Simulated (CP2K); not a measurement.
NbB2 in CP2K: the effect of functional

The system is NbB2.

```
Nb B
1.0
     3.08600    0.00000    0.00000
    -1.54300    2.67255    0.00000
     0.00000    0.00000    3.30600
Nb B
1 2
Direct
  0.00000 0.00000 0.00000
  0.66667 0.33333 0.50000
  0.33333 0.66667 0.50000
```

Alike in all runs:

```yaml
Program: CP2K 2026.2
Task: band structure
Potentials_or_basis: POTENTIAL_UZH Nb GTH-PBE-q13, B GTH-PBE-q3; TZVP-MOLOPT-PBE-GTH basis
Density_cutoff: 9184 eV
k_mesh: 10 × 10 × 8
Occupations: fermi-dirac, width 0.05 eV
Spin: no spin polarisation
```

Problem. One run gave: pressure 1.6 GPa. Which functional did it use?
A. PBEsol
B. TPSS
C. LDA

Solution. C.

| functional | pressure (GPa) |
| --- | --- |
| LDA | 1.6 |
| PBEsol | 3.4 |
| TPSS | 5.8 |

Caveats: the potentials were made for another functional, which shifts forces and pressure; the basis of atomic orbitals isn't converged, which shifts pressures, moduli and gaps.

Wall times with 3 atoms in the input: LDA band structure, 1.9 min; PBEsol band structure, 2 min; TPSS band structure, 6.1 min. They ran on one thread of Arm Neoverse V1. This isn't a like-for-like benchmark. The hosts were shared with other jobs, which can slow a run.
